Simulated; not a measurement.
# Nb3Si (Pm-3m): reference runs

Aim: a first look at Nb3Si with PBE, on the cell as given.

Everything below comes from runs of the program. Logs are shortened: lines on timing, memory, paths and dates and some standing lists are left out, and cuts for length are marked.

## 1. The structure

It takes space group Pm-3m (No. 221, cubic). Conventional cell: a = 4.220 Å, b = 4.220 Å, c = 4.220 Å, α = 90.00°, β = 90.00°, γ = 90.00°. Around Nb (site symmetry 4/mmm) lie 8 Nb at 2.98 Å and 4 Si at 2.98 Å. Si (site symmetry m-3m) is surrounded by 12 Nb at 2.98 Å.

## 2. Single point, PBE

input.yaml

```yaml
crystal:
  lattice:
    - [4.22, 0.0, 0.0]
    - [0.0, 4.22, 0.0]
    - [0.0, 0.0, 4.22]
  atoms:
    - { symbol: Nb, position: [0.5, 0.5, 0.0] }
    - { symbol: Nb, position: [0.5, 0.0, 0.5] }
    - { symbol: Nb, position: [0.0, 0.5, 0.5] }
    - { symbol: Si, position: [0.0, 0.0, 0.0] }
kpoints:
  mp_grid: { grid: [6, 6, 6] }
scf:
  occupations: { method: fermi_dirac, width: 0.05 }
hamiltonian:
  xc: pbe
  pseudopotentials: { kind: all_electron, lapw: { basis_error: 0.001 } }
output:
  forces: true
  stress: true
  eigenvalues: true
  populations: true
```

Potentials or basis: all-electron LAPW, scalar-relativistic.

Launch:

```
$ dft run input.yaml --threads 2 --pin off --max-ram 6144MiB --backend cpu --events-out ev --progress --plain --runs-dir out
```

What it wrote:

```text
Warning: RAYON_NUM_THREADS=2 ignored (pool sized by the plan → 2); use --threads N
Nb: projections on atomic orbitals take those of the free atom 1s2 2s2 2p6 3s2 3p6 3d10 4s2 4p6 4d4 5s1, of charge +0.00 (hamiltonian.pseudopotentials.projection_atoms)
Si: projections on atomic orbitals take those of the free atom 1s2 2s2 2p6 3s2 3p2, of charge +0.00 (hamiltonian.pseudopotentials.projection_atoms)
LAPW: plane waves up to 7.273 Å⁻¹, error target 1.0e-3 eV per atom; small_component_spin mean_spin; Si in spheres of 1.492 Å, 12 of its electrons in bands, Dirac shells []; Nb in spheres of 1.492 Å, 23 of its electrons in bands, Dirac shells [] (how accurate: hamiltonian.pseudopotentials.lapw.basis_error, Limitations)
Engine: dft, aarch64-unknown-linux-gnu
Pseudopotentials: kind: all_electron
Pseudopotential: Nb, LAPW, valence charge 23, lapw/all_electron/scalar/gaussian/Nb, Koelling and Harmon's equation, gaussian nucleus
Pseudopotential: Si, LAPW, valence charge 12, lapw/all_electron/scalar/gaussian/Si, Koelling and Harmon's equation, gaussian nucleus
Functional definition: PBE
  parameter kappa = 0.804
  parameter beta = 0.06672455060314922
  exchange = pbe_x(kappa = kappa, mu = beta*pi^2/3)
  correlation = pbe_c(beta = beta)
Crystal: 4 atoms, lattice volume = 75.151 Å³
Basis set: ecut = 201.5099358294067 eV, 461 PW (Γ), exchange–correlation at level 2
Bands: 49, of which v1, the nominal top of the filled ones, is band 41 counted from 1 (40 counted from 0)
Symmetry: 48 space group operations
Space group: Pm-3m (ITA 221), of the structure as read, at distance tolerance 4.2e-5 Å
k-points: 20 of 216
Non-local potential: Nb, projectors of the file, none
Non-local potential: Si, projectors of the file, none
Initial density: superposition of atomic densities (chi_scale 0.1, normalization cell, long waves kept (reshape's long-wave potential 0.00 eV rms))
Initial wavefunctions: plane waves of lowest kinetic energy (no species holds an atomic orbital)
Functional: x = pbe(κ = 0.804, μ = 0.2195149727645171), c = pbe(β = 0.06672455060314922)
iter 1 solved again at ethr=2.04e-3 eV; its pass at ethr=1.00e-1 eV (dr2=1.66e0 eV) is discarded
SCF iter   1: F=—  HF=-319731.859094 eV  |F-HF|=—  |Δ(HF+E_count)|=         —  Δρ=4.28e-2  dr2=1.66e0  ethr=2.04e-3  ⟨swp⟩=2.0  Hψ=6345  notcnv=0
preconditioner: auto → Kerker (q_TF=auto, 2.763 Å⁻¹)  [metal: Δε(μ)=0.027 eV  Ē_g=5.386 eV  σ=0.050 eV  W_gap=0.13  n_scr=26 (ndim 8)  ℏωp=18.7 eV  f_vac=0.000  D(μ)=5.29/eV (n_scr^D=56)]
SCF iter   2: F=—  HF=-319730.060480 eV  |F-HF|=—  |Δ(HF+E_count)|=    1.80e0  Δρ=1.71e-2  dr2=2.53e-1  ethr=2.04e-3  ⟨swp⟩=2.5  Hψ=3170  notcnv=0
SCF iter   3: F=—  HF=-319730.006192 eV  |F-HF|=—  |Δ(HF+E_count)|=         —  Δρ=1.16e-2  dr2=1.23e-1  ethr=3.13e-4  ⟨swp⟩=2.0  Hψ=3048  notcnv=0
the basis was enlarged: its passes take 1.3 MiB over the memory plan, 2 of 2 planned eigensolver slots
SCF iter   4: F=—  HF=-319729.993181 eV  |F-HF|=—  |Δ(HF+E_count)|=   1.30e-2  Δρ=4.21e-3  dr2=2.00e-2  ethr=1.52e-4  ⟨swp⟩=2.0  Hψ=2774  notcnv=0
SCF iter   5: F=—  HF=-319729.994379 eV  |F-HF|=—  |Δ(HF+E_count)|=   1.20e-3  Δρ=1.19e-3  dr2=2.28e-3  ethr=2.47e-5  ⟨swp⟩=2.0  Hψ=3005  notcnv=0
SCF iter   6: F=—  HF=-319729.994130 eV  |F-HF|=—  |Δ(HF+E_count)|=   2.49e-4  Δρ=3.93e-4  dr2=2.78e-4  ethr=2.82e-6  ⟨swp⟩=2.0  Hψ=3000  notcnv=0
SCF iter   7: F=—  HF=-319729.994097 eV  |F-HF|=—  |Δ(HF+E_count)|=   3.28e-5  Δρ=1.10e-4  dr2=3.18e-5  ethr=3.43e-7  ⟨swp⟩=2.0  Hψ=3000  notcnv=0
iter 8 solved again at ethr=1.12e-9 eV; its pass at ethr=3.93e-8 eV (dr2=9.11e-7 eV) is discarded
SCF iter   8: F=—  HF=-319729.994087 eV  |F-HF|=—  |Δ(HF+E_count)|=   9.49e-6  Δρ=3.31e-5  dr2=9.09e-7  ethr=1.12e-9  ⟨swp⟩=2.0  Hψ=5002  notcnv=0
SCF iter   9: F=—  HF=-319729.994087 eV  |F-HF|=—  |Δ(HF+E_count)|=   3.46e-7  Δρ=1.52e-5  dr2=1.61e-7  ethr=1.12e-9  ⟨swp⟩=2.4  Hψ=3008  notcnv=0
SCF iter  10: F=—  HF=-319729.994087 eV  |F-HF|=—  |Δ(HF+E_count)|=   1.01e-7  Δρ=6.83e-6  dr2=6.28e-8  ethr=1.99e-10  ⟨swp⟩=2.9  Hψ=3029  notcnv=0
SCF iter  11: F=-319729.994087 eV  HF=-319729.994087 eV  |F-HF|=1.11e-8  |Δ(HF+E_count)|=   4.51e-8  Δρ=2.91e-6  dr2=9.40e-9  ethr=7.75e-11  ⟨swp⟩=2.0  Hψ=3000  notcnv=0
SCF 1 converged in 11 iterations: F = -319729.994087 eV  dr2 = 9.40e-9
SCF converged after 11 iterations
Free energy (F): -319729.994087 eV
Harris-Foulkes:  -319729.994087 eV  (|F-HF|=1.11e-8)
Internal energy: -319729.948589 eV  (E = F + TS)
E sigma→0 (E₀):  -319729.971338 eV
Entropy (-TS):   -0.045498 eV (-11.374 meV/atom)
Fermi energy:    16.579957 eV
--- Per-component energies (eV) ---
  E_band       = -6175.329517
  E_kinetic    = 330514.680720
  E_xc         = -10284.415846
  E_electrostatic = -639960.213462  (all electrons and nuclei)
  E_smearing   = -0.045498  (= −TS)
  E_closure    = 0.000000  (closes the sum)
  E_atoms      = -319693.501253  (free atoms, spherical and without spin; not in F)
  Σ components = -319729.994087   (vs F -319729.994087, Δ=0.00e0)
  Basis errors (estimates in eV, not in F): energy 1.5e-4 per atom: plane waves 1.2e-4 (6.2e-5 summed), levels above the bands 9.4e-38, relativity 4.8e-8, radial functions 2.9e-5, core shells 1.1e-6; eigenvalues (radial functions only) 1.3e-6; not estimated: angular momenta, meshes, grids; target (lapw.basis_error) 1.0e-3; muffin-tin radii Si 1.492 Å, Nb 1.492 Å
--- Forces (eV/Å), atoms counted from 1 ---
  atom   1  Nb     0.00000000     0.00000000     0.00000000
  atom   2  Nb     0.00000000    -0.00000000     0.00000000
  atom   3  Nb     0.00000000    -0.00000000    -0.00000000
  atom   4  Si    -0.00000000     0.00000000     0.00000000
  max |Σ_I F_I| component: 1.31e-31 eV/Å
--- Stress (GPa, compression-positive) ---
      -15.409152       0.000000       0.000000
        0.000000     -15.409152       0.000000
        0.000000       0.000000     -15.409152
  P = ⅓ Tr σ = -15.4092 GPa (-154.092 kbar)
--- Band table (eV; the first three rows and the last of 20) ---
  k-point 0: bands = ["-176.1055", "-176.1055", "-176.1055", "-176.1040", "-176.1040", "-176.1040", "-176.0800", "-176.0800", "-176.0800", "-176.0726", "-176.0726", "-176.0726", "-176.0726", "-176.0726", "-176.0726", "-117.4214", "-73.4668", "-73.4668", "-73.4668", "-38.1921", "-38.0018", "-38.0018", "-14.5442", "-14.5442", "-14.5442", "-14.0976", "-14.0976", "-14.0976", "-13.7492", "-13.7492", "-13.7492", "7.5183", "12.2543", "13.8445", "13.8445", "14.1653", "14.1653", "14.1653", "16.2305", "16.2305", "16.2305", "18.0134", "18.0134", "18.0134", "20.0108", "20.0108", "20.0403", "21.1272", "21.7861"]
  k-point 1: bands = ["-176.1055", "-176.1055", "-176.1055", "-176.1040", "-176.1040", "-176.1040", "-176.0800", "-176.0800", "-176.0800", "-176.0726", "-176.0726", "-176.0726", "-176.0726", "-176.0726", "-176.0726", "-117.4214", "-73.4668", "-73.4668", "-73.4668", "-38.1809", "-38.0131", "-38.0017", "-14.5150", "-14.5150", "-14.5004", "-14.1082", "-14.1082", "-14.1021", "-13.8066", "-13.7706", "-13.7706", "7.7520", "12.4739", "13.4328", "14.1473", "14.1546", "14.1546", "14.2856", "16.0683", "16.0683", "16.1172", "17.7455", "18.5994", "18.5994", "19.5729", "20.0205", "20.6196", "20.6720", "20.9384"]
  k-point 2: bands = ["-176.1055", "-176.1055", "-176.1055", "-176.1040", "-176.1040", "-176.1040", "-176.0800", "-176.0800", "-176.0800", "-176.0726", "-176.0726", "-176.0726", "-176.0726", "-176.0726", "-176.0726", "-117.4214", "-73.4668", "-73.4668", "-73.4668", "-38.1520", "-38.0421", "-38.0014", "-14.4433", "-14.4433", "-14.3801", "-14.1422", "-14.1422", "-14.1111", "-13.9538", "-13.8134", "-13.8134", "8.3478", "12.1255", "13.3342", "14.0528", "14.0528", "14.5825", "14.9334", "16.2273", "16.2273", "16.4552", "17.1753", "18.5221", "18.7372", "18.7372", "19.3849", "20.1585", "20.2028", "20.7855"]
  k-point 19: bands = ["-176.1055", "-176.1055", "-176.1055", "-176.1040", "-176.1040", "-176.1040", "-176.0800", "-176.0800", "-176.0800", "-176.0726", "-176.0726", "-176.0726", "-176.0726", "-176.0726", "-176.0726", "-117.4214", "-73.4668", "-73.4668", "-73.4668", "-38.0640", "-38.0640", "-38.0640", "-14.7481", "-14.5248", "-14.5248", "-14.5248", "-13.8352", "-13.8352", "-13.8352", "-13.7275", "-13.7275", "8.7116", "13.6426", "13.6426", "13.6426", "14.6524", "14.6524", "14.6524", "16.5428", "16.5428", "16.5428", "17.8664", "17.8664", "17.8664", "18.1826", "18.7728", "18.7728", "19.3019", "21.2013"]
--- Löwdin populations: 4 sites ---
  site symbol       q [e]
     0     Nb     40.8376
     1     Nb     40.8376
     2     Nb     40.8376
     3     Si     14.3097
  spilling = 0.001296 (of n_electrons = 137.000000)
```

populations.tsv:

```text
# site	symbol	l	j	q
# orbitals = lowdin
# n_electrons = 137.000000
# spilling = 0.001296
# projection_atom_Nb: 1s2 2s2 2p6 3s2 3p6 3d10 4s2 4p6 4d4 5s1
# projection_atom_Si: 1s2 2s2 2p6 3s2 3p2
0	Nb	0_1S	-	1.999996
0	Nb	0_2S	-	1.999831
0	Nb	0_3S	-	1.997020
0	Nb	0_4S	-	1.944965
0	Nb	0_5S	-	0.615380
0	Nb	1_2P	-	6.000000
0	Nb	1_3P	-	5.999913
0	Nb	1_4P	-	5.984395
0	Nb	2_3D	-	9.999974
0	Nb	2_4D	-	4.296106
1	Nb	0_1S	-	1.999996
1	Nb	0_2S	-	1.999831
1	Nb	0_3S	-	1.997020
1	Nb	0_4S	-	1.944965
1	Nb	0_5S	-	0.615380
1	Nb	1_2P	-	6.000000
1	Nb	1_3P	-	5.999913
1	Nb	1_4P	-	5.984395
1	Nb	2_3D	-	9.999974
1	Nb	2_4D	-	4.296106
2	Nb	0_1S	-	1.999996
2	Nb	0_2S	-	1.999831
2	Nb	0_3S	-	1.997020
2	Nb	0_4S	-	1.944965
2	Nb	0_5S	-	0.615380
2	Nb	1_2P	-	6.000000
2	Nb	1_3P	-	5.999913
2	Nb	1_4P	-	5.984395
2	Nb	2_3D	-	9.999974
2	Nb	2_4D	-	4.296106
3	Si	0_1S	-	1.999874
3	Si	0_2S	-	1.989698
3	Si	0_3S	-	1.236383
3	Si	1_2P	-	5.997944
3	Si	1_3P	-	3.085785
```

It took 11 s on 2 threads of Arm Neoverse V2, shared host; peak memory 0.4 GiB.

Results:

```yaml
Free_energy: -319729.9941 eV
Pressure: -15.4 GPa
Band_gap_on_the_k_mesh: none (metal or under the smearing width)
Loewdin_charges: Nb +0.16; Si -0.31 e
```

Caveat: so large a pressure means that the cell lies far from this level's equilibrium, or that cutoff or potentials fall short.
